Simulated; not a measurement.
What does the program print for the nuclei with this input?

The cell is a Materials Project structure (computed, not necessarily an observed phase), atoms as given.

```yaml
crystal:
  lattice:
    - [9.57171, 0.0, 0.0]
    - [0.0, 5.086428, 0.0]
    - [0.0, 0.0, 9.076602]
  atoms:
    - { symbol: Li, position: [0.892032, 0.047287, 0.329108] }
    - { symbol: Li, position: [0.107968, 0.952713, 0.829108] }
    - { symbol: Li, position: [0.607968, 0.047287, 0.829108] }
    - { symbol: Li, position: [0.392032, 0.952713, 0.329108] }
    - { symbol: Be, position: [0.599885, 0.055947, 0.193292] }
    - { symbol: Be, position: [0.400115, 0.944053, 0.693292] }
    - { symbol: Be, position: [0.900115, 0.055947, 0.693292] }
    - { symbol: Be, position: [0.099885, 0.944053, 0.193292] }
    - { symbol: H, position: [0.805022, 0.633517, 0.522111] }
    - { symbol: H, position: [0.194978, 0.366483, 0.022111] }
    - { symbol: H, position: [0.694978, 0.633517, 0.022111] }
    - { symbol: H, position: [0.305022, 0.366483, 0.522111] }
    - { symbol: H, position: [0.731826, 0.33279, 0.498522] }
    - { symbol: H, position: [0.268174, 0.66721, 0.998522] }
    - { symbol: H, position: [0.768174, 0.33279, 0.998522] }
    - { symbol: H, position: [0.231826, 0.66721, 0.498522] }
    - { symbol: H, position: [0.664074, 0.6001, 0.411214] }
    - { symbol: H, position: [0.335926, 0.3999, 0.911214] }
    - { symbol: H, position: [0.835926, 0.6001, 0.911214] }
    - { symbol: H, position: [0.164074, 0.3999, 0.411214] }
    - { symbol: H, position: [0.649239, 0.573624, 0.596316] }
    - { symbol: H, position: [0.350761, 0.426376, 0.096316] }
    - { symbol: H, position: [0.850761, 0.573624, 0.096316] }
    - { symbol: H, position: [0.149239, 0.426376, 0.596316] }
    - { symbol: "N", position: [0.712871, 0.531414, 0.506922] }
    - { symbol: "N", position: [0.287129, 0.468586, 0.006922] }
    - { symbol: "N", position: [0.787129, 0.531414, 0.006922] }
    - { symbol: "N", position: [0.212871, 0.468586, 0.506922] }
    - { symbol: F, position: [0.622264, 0.987791, 0.026967] }
    - { symbol: F, position: [0.377736, 0.012209, 0.526967] }
    - { symbol: F, position: [0.877736, 0.987791, 0.526967] }
    - { symbol: F, position: [0.122264, 0.012209, 0.026967] }
    - { symbol: F, position: [0.965094, 0.769939, 0.212669] }
    - { symbol: F, position: [0.034906, 0.230061, 0.712669] }
    - { symbol: F, position: [0.534906, 0.769939, 0.712669] }
    - { symbol: F, position: [0.465094, 0.230061, 0.212669] }
    - { symbol: F, position: [0.568209, 0.795645, 0.281569] }
    - { symbol: F, position: [0.431791, 0.204355, 0.781569] }
    - { symbol: F, position: [0.931791, 0.795645, 0.781569] }
    - { symbol: F, position: [0.068209, 0.204355, 0.281569] }
    - { symbol: F, position: [0.731601, 0.193562, 0.25531] }
    - { symbol: F, position: [0.268399, 0.806438, 0.75531] }
    - { symbol: F, position: [0.768399, 0.193562, 0.75531] }
    - { symbol: F, position: [0.231601, 0.806438, 0.25531] }
kpoints:
  mp_grid: { grid: [2, 4, 3] }
scf:
  occupations: { method: fermi_dirac, width: 0.02 }
hamiltonian:
  xc: r2scan
  pseudopotentials: { kind: paw }
output:
  forces: true
  stress: true
  populations: true
  efg:
    quadrupole_moments_barn: { Li: -0.0401, Be: 0.05288, H: 0.00285783, "N": 0.02044 }
    contact_densities: true
```

```sh
dft run input.yaml --threads 1 --pin off --max-ram 2560MiB --backend cpu --events-out ev --progress --plain --runs-dir out
```

Of the output, the block on the nuclei alone is shown; the set-up, the SCF iterations, energies, forces and stress are cut. One atom of each set with nearly equal values is shown.

```
--- PAW observables at the nuclei: V_zz in 10²¹ V/m², potentials from the cell's mean, atoms counted from 1 ---
  atom   1  Li V_zz =    +0.105020   η = 0.7660   by run symmetry: allowed   C_q = -0.1018 MHz
            electrostatic potential = -164.572531 V   contact ρ = 94.150943 e/Å³
  atom   5  Be V_zz =    -0.077914   η = 0.0888   by run symmetry: allowed   C_q = -0.0996 MHz
            electrostatic potential = -236.040278 V   contact ρ = 237.554459 e/Å³
  atom   9  H  V_zz =    +2.906338   η = 0.0140   by run symmetry: allowed   C_q = +0.2008 MHz
            electrostatic potential = -32.478354 V   contact ρ = 2.926747 e/Å³
  atom  13  H  V_zz =    +3.055541   η = 0.0397   by run symmetry: allowed   C_q = +0.2111 MHz
            electrostatic potential = -32.534690 V   contact ρ = 2.966276 e/Å³
  atom  17  H  V_zz =    +2.428493   η = 0.0291   by run symmetry: allowed   C_q = +0.1678 MHz
            electrostatic potential = -32.583125 V   contact ρ = 2.811217 e/Å³
  atom  21  H  V_zz =    +2.665362   η = 0.0289   by run symmetry: allowed   C_q = +0.1842 MHz
            electrostatic potential = -32.599041 V   contact ρ = 2.863314 e/Å³
  atom  25  N  V_zz =    -0.725877   η = 0.8224   by run symmetry: allowed   C_q = -0.3588 MHz
            electrostatic potential = -504.288522 V   contact ρ = 1407.317449 e/Å³
  atom  29  F  V_zz =    +5.757772   η = 0.4307   by run symmetry: allowed
            electrostatic potential = -732.120254 V   contact ρ = 3118.755519 e/Å³
  atom  33  F  V_zz =    +5.842141   η = 0.5038   by run symmetry: allowed
            electrostatic potential = -732.454980 V   contact ρ = 3119.045437 e/Å³
  atom  37  F  V_zz =    +5.339361   η = 0.5746   by run symmetry: allowed
            electrostatic potential = -732.441587 V   contact ρ = 3119.125909 e/Å³
  atom  41  F  V_zz =    +5.955083   η = 0.1292   by run symmetry: allowed
            electrostatic potential = -732.397269 V   contact ρ = 3118.703465 e/Å³
```

Hardware: 1 thread of Arm Neoverse V1 (aarch64; 8 cores open to the job, memory cap 2.5 GiB, no GPU), a shared host with a load of 1.2 a core. Wall time 3.6 min, CPU time 3.6 min, peak memory 1.7 GiB.

The largest force is 0.5 eV/Å, so the atoms aren't at the calculated equilibrium and relaxing them would move these values. With these PAW files V_zz is typically within 2 to 3 % of all-electron values, but misses above 10 % occur on Li. The lattice is static: at room temperature ammonium may turn and average the couplings of its hydrogen.
